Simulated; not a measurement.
## F interstitial in ZrO$_{2}$

Theory: DFT PBE, scalar-relativistic, plane waves, PAW. Run with 420 eV cutoff, 2×2×2 k-mesh, Gaussian smearing of 0.01 eV, collinear spin.

Host crystal, relaxed:

```yaml
crystal:
  lattice:
    - [3.62100, 0.00000, 0.00000]
    - [0.00000, 3.62100, 0.00000]
    - [0.00000, 0.00000, 5.28244]
  atoms:
    - { symbol: Zr, position: [0.00000, 0.00000, 0.00000] }
    - { symbol: Zr, position: [0.50000, 0.50000, 0.50000] }
    - { symbol: O, position: [0.00000, 0.50000, 0.30719] }
    - { symbol: O, position: [0.00000, 0.50000, 0.80719] }
    - { symbol: O, position: [0.50000, 0.00000, 0.69281] }
    - { symbol: O, position: [0.50000, 0.00000, 0.19281] }
```

Supercell of 24 atoms, rows in host cell vectors: 2 0 0; 0 2 0; -1 -1 1. Atoms relax at the host's cell from a start displaced at random by 0.06 Å near the defect, so other minima may exist. The cell is small, so energies carry finite-size errors of tenths of an eV. The host's Kohn–Sham gap is 4.03 eV.

Defect: F interstitial at (0.000, 0.000, 0.500) of the host cell, charge 0.

(1) Give the relaxed supercell.

## Answers

(1)
```
CELL_PARAMETERS angstrom
7.24200 0.00000 0.00000
0.00000 7.24200 0.00000
-3.62100 -3.62100 5.28244
ATOMIC_POSITIONS crystal
Zr 0.02328 0.50954 0.00922
Zr 0.03087 0.02537 0.01819
Zr 0.54367 0.49713 0.02099
Zr 0.49179 0.96230 0.96925
Zr 0.52622 0.48412 0.53193
Zr 0.53636 0.98035 0.46788
Zr 0.00894 0.47224 0.46834
Zr 0.03039 0.99590 0.53496
O 0.18014 0.40381 0.26300
O 0.22318 0.85744 0.38780
O 0.67848 0.50346 0.37404
O 0.68595 0.90610 0.26466
O 0.39143 0.60768 0.76790
O 0.35443 0.18879 0.86643
O 0.86903 0.72508 0.90650
O 0.88804 0.09879 0.75946
O 0.62041 0.33085 0.73054
O 0.52374 0.82723 0.64445
O 0.97773 0.34944 0.65282
O 0.11550 0.83131 0.73179
O 0.34102 0.64264 0.12317
O 0.38658 0.10690 0.23104
O 0.88485 0.61173 0.23424
O 0.79121 0.16000 0.10647
F 0.14724 0.17677 0.42087
```
Around the defect: 1 Zr at 2.22 Å, 1 Zr at 2.24 Å, 1 O at 2.30 Å, 1 Zr at 2.31 Å, 1 O at 2.42 Å, 1 O at 2.44 Å, 1 O at 2.50 Å, 1 O at 2.63 Å, 1 O at 2.66 Å, 1 O at 2.81 Å, 1 O at 2.83 Å. The run ended with a moment of 1.00 μB, which may not be the ground spin state.

This form isn't the usual stable structure of the compound.

Wall-clock times, where recorded: PBE single point (24 atoms), 1.1 s on 4 threads of Intel Xeon 6975P-C (Granite Rapids); PBE relaxation (25 atoms), 5.3 min on 4 threads of Intel Xeon Platinum 8488C (Sapphire Rapids). Launch command: `dft run input.yaml --threads 4 --pin off --max-ram 10240MiB --backend cpu --events-out ev --progress --plain --runs-dir out`. The times give a sense of scale, and aren't a controlled comparison. The machines were shared with other jobs. The program was a development build.
